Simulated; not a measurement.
A crystal relaxed with r2SCAN has space group Im-3 (No. 204) and a = 8.043 Å.

```tsv
atom	site	x	y	z
P	24g	0.6458	0.0000	0.1392
Xx	8c	0.7500	0.2500	0.2500
```

r2SCAN gives an indirect gap of 0.30 eV, from Γ to Γ–H (0.30 of the way from Γ); the least direct gap is 0.63 eV at Γ–H (0.10 of the way from Γ). With HSE06 the valence top lies at Γ and the conduction bottom at Γ–H (0.30 of the way from Γ), 0.72 eV higher; the smallest vertical gap, at Γ–H (0.10 of the way from Γ), is 1.08 eV. Meshes: r2SCAN 4×4×4, HSE06 4×4×4.

Q: Which element is Xx?
A. Rh
B. Ir
C. Co

A: B. Xx is Ir: IrP₃ (Im-3) from a database structure. P is surrounded by 2 P at 2.24–2.35 Å and 2 Ir at 2.35 Å; Ir is surrounded by 6 P at 2.35 Å.

The values are computed, spin-unpolarised, and not measurements.

Spin-orbit coupling is left out, which matters wherever the heavy atoms make up the band edges.

Where an edge lies off the special points, it is a point of the mesh or the k point where a search put PBE's edge or least direct gap, reused for the other functionals, whose own edges may lie a little apart.

Timing: 5 timed runs behind this (inputs of 16 atoms) needed 15 s to 2.7 min of wall time each (median 17 s), on one NVIDIA H100 GPU, with 2 threads of AMD EPYC 7R13 (Zen 3). Among them: PBE relaxation, 15 s; HSE06 single point, 2.7 min. Each time covers all that its run computed. The hosts were shared, so the times are rough. The program was a development build.
